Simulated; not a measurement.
Crystal: NiS (Millerite).

```xyz
6
Lattice="4.8095 2.7768 1.0500 -4.8095 2.7768 1.0500 0.0000 -5.5535 1.0500" Properties=species:S:1:pos:R:3 pbc="T T T"
Ni    1.2670    0.7315    0.2772
Ni    0.0000   -1.4630    0.2772
Ni   -1.2670    0.7315    0.2772
S    -1.6218   -0.9363    1.9416
S     0.0000    1.8727    1.9416
S     1.6218   -0.9363    1.9416
```

A run of the program on this cell left the log below. Logs are shortened: lines on timing, memory, paths and dates and some standing lists are left out, and cuts for length are marked.

```text
Warning: RAYON_NUM_THREADS=2 ignored (pool sized by the plan → 2); use --threads N
Engine: dft, x86_64-unknown-linux-gnu
Pseudopotentials: kind: paw
Pseudopotential: Ni, paw, valence charge 18, recommended cutoff 420 eV (normal), Ni.paw
Pseudopotential: S, paw, valence charge 6, recommended cutoff 420 eV (normal), S.paw
Functional definition: BLYP
  parameter beta = 0.0042
  parameter a = 0.04918
  parameter b = 0.132
  parameter c = 0.2533
  parameter d = 0.349
  exchange = b88_x(beta = beta)
  correlation = lyp_c(a = a, b = b, c = c, d = d)
Crystal: 6 atoms, lattice volume = 84.133 Å³
Basis set: ecut = 420 eV, 1659 PW (Γ), exchange–correlation on 80×80×80 points (8 copies of the dense FFT grid, shifted against one another)
Bands: 45, of which v1, the nominal top of the filled ones, is band 36 counted from 1 (35 counted from 0)
Symmetry: 6 space group operations
Space group: R3m (ITA 160), of the structure as read, at distance tolerance 4.4e-5 Å
Magnetic group: BNS 160.65 (UNI 1295), of the structure as read, at distance tolerance 4.4e-5 Å
k-points: 85 of 729 (time reversal used)
Non-local potential: Ni, projectors of the file, l = 0: 3, l = 1: 2, l = 2: 3, l = 3: 1
Non-local potential: S, projectors of the file, l = 0: 2, l = 1: 2, l = 2: 2
[... 151 lines left out ...]
  atom   2  Ni    -0.00000000    -0.00203807     0.00046735
  atom   3  Ni    -0.00176502     0.00101904     0.00046735
  atom   4  S      0.00033877     0.00019559    -0.00046777
  atom   5  S      0.00000000    -0.00039117    -0.00046777
  atom   6  S     -0.00033877     0.00019559    -0.00046777
  max |Σ_I F_I| component: 1.26e-6 eV/Å
--- Stress (GPa, compression-positive) ---
        0.024713       0.000000       0.000000
        0.000000       0.024713       0.000000
        0.000000       0.000000       0.026521
  P = ⅓ Tr σ = 0.0253 GPa (0.253 kbar)
--- Band table (eV; the first three rows and the last of 170) ---
  k-point 0 ↑: bands = ["-91.6249", "-91.6197", "-91.6197", "-52.2049", "-52.2049", "-52.1849", "-52.1791", "-52.1735", "-52.1735", "-52.0364", "-51.9901", "-51.9901", "-3.4918", "-1.7286", "-1.7286", "5.6475", "5.6475", "5.7207", "6.7222", "7.8510", "7.8510", "8.0714", "8.0714", "8.2639", "8.6153", "9.3640", "9.5621", "9.5621", "9.6654", "9.9677", "9.9677", "10.1779", "10.1779", "10.7241", "11.3641", "12.2666", "12.2666", "12.3720", "12.3720", "15.0517", "18.2396", "18.2396", "19.1201", "19.6449", "19.6449"]
  k-point 1 ↑: bands = ["-91.6249", "-91.6197", "-91.6197", "-52.2048", "-52.2048", "-52.1848", "-52.1797", "-52.1741", "-52.1741", "-52.0363", "-51.9901", "-51.9901", "-3.3594", "-1.6833", "-1.6727", "5.5727", "5.7252", "6.0177", "6.8362", "7.5963", "7.6183", "7.8827", "8.0285", "8.0796", "8.6563", "9.3477", "9.6328", "9.6433", "9.7288", "9.9307", "9.9313", "10.1761", "10.2100", "10.8011", "11.0304", "11.6393", "11.6684", "12.5687", "12.5980", "15.7981", "18.2452", "18.7454", "18.7694", "19.1614", "19.4658"]
  k-point 2 ↑: bands = ["-91.6248", "-91.6196", "-91.6196", "-52.2047", "-52.2046", "-52.1847", "-52.1813", "-52.1756", "-52.1755", "-52.0362", "-51.9900", "-51.9900", "-2.9874", "-1.5659", "-1.5229", "5.6380", "5.9412", "6.4082", "6.9124", "7.0056", "7.0255", "7.1919", "7.8828", "8.0690", "8.7764", "9.3907", "9.6944", "9.7096", "9.7799", "9.9227", "9.9828", "10.1850", "10.2885", "10.6235", "10.9326", "11.0807", "11.1266", "12.5348", "12.6338", "16.4939", "17.2801", "17.3304", "18.0321", "19.9165", "20.3721"]
  k-point 84 ↓: bands = ["-91.6247", "-91.6195", "-91.6195", "-52.2044", "-52.2044", "-52.1843", "-52.1843", "-52.1783", "-52.1783", "-52.0359", "-51.9899", "-51.9899", "-1.6519", "-1.5226", "-1.4864", "4.9305", "5.5017", "5.5268", "6.3682", "6.9862", "7.0909", "7.6868", "7.7338", "7.9140", "9.1734", "9.5087", "9.5582", "9.5907", "9.8812", "9.8830", "10.1291", "10.1851", "10.1941", "10.3462", "10.9131", "11.0419", "11.8406", "12.0064", "12.7844", "15.1692", "16.4515", "16.5434", "18.3698", "18.3890", "18.7453"]
--- Relaxed structure (5 steps of the walk, 5 accepted, 1 SCFs on fresh bases) ---
  F+E_penalty+E_count = -20266.56775448 eV   max|allowed force component| = 2.038e-3 eV/Å   (the final SCF, on the basis selected at the relaxed cell)
  cell:  # Å, volume = 89.4807 Å³
    - [4.900383536642507, 2.8292377540300366, 1.075668894130063]
    - [-4.900383536642507, 2.8292377540300366, 1.075668894130063]
    - [-2.7114206093214356e-20, -5.6584755080088485, 1.0756688942647932]
  atoms:
    - { symbol: Ni, position: [0.261677704024564, -0.0018258483582249685, -0.0018258483582249407] }
    - { symbol: Ni, position: [-0.0018258483582249269, -0.0018258483582249269, 0.26167770402456403] }
    - { symbol: Ni, position: [-0.0018258483582249685, 0.261677704024564, -0.0018258483582249407] }
    - { symbol: S, position: [0.3948609410720544, 0.7301565258099156, 0.7301565258099155] }
    - { symbol: S, position: [0.7301565258099156, 0.7301565258099156, 0.3948609410720546] }
    - { symbol: S, position: [0.7301565258099156, 0.3948609410720544, 0.7301565258099155] }
```

Write the input and the command behind it.

Relaxation of cell and atoms with BLYP, collinear spin, ferromagnetic start. The files as run (others can give the same):

input.yaml
```yaml
crystal:
  lattice:
    - [4.8095, 2.7767661197, 1.0499666667]
    - [-4.8095, 2.7767661197, 1.0499666667]
    - [0.0, -5.5535322393, 1.0499666667]
  atoms:
    - { symbol: Ni, position: [0.26362, 0.00019, 0.00019], spin: 1.0 }
    - { symbol: Ni, position: [0.00019, 0.00019, 0.26362], spin: 1.0 }
    - { symbol: Ni, position: [0.00019, 0.26362, 0.00019], spin: 1.0 }
    - { symbol: S, position: [0.3916, 0.7288, 0.7288] }
    - { symbol: S, position: [0.7288, 0.7288, 0.3916] }
    - { symbol: S, position: [0.7288, 0.3916, 0.7288] }
hamiltonian:
  xc: blyp
  pseudopotentials: { kind: paw }
magnetization:
  spin_polarized: true
kpoints:
  mp_grid: { grid: [9, 9, 9] }
scf:
  occupations: { method: fermi_dirac, width: 0.05 }
output:
  forces: true
  stress: true
  write_density: true
  write_potential: true
  elf: true
  volumetric_format: npy
relax:
  f_tol: 0.01
  max_steps: 40
  cell: { stress_tol: 0.05 }
```

Potentials or basis: built-in PAW.
The run is started by
```sh
$ dft run input.yaml --threads 2 --pin off --max-ram 5632MiB --backend cpu --events-out ev --progress --plain --runs-dir out
```

Caveat: the plane-wave basis is chosen anew once the cell has moved, so the energies of steps on either side of that aren't comparable; the PAW data sets come from PBE, with cores solved anew for the run's functional, which leaves a small shift of forces and pressure; the starting moments weren't kept.

Timing: the BLYP cell relaxation behind this (6 atoms in its input) needed 2 min of wall time on 2 threads of Intel Xeon Platinum 8488C (Sapphire Rapids), with a peak memory of 0.81 GiB. The host was shared with other jobs. The program was a development build.
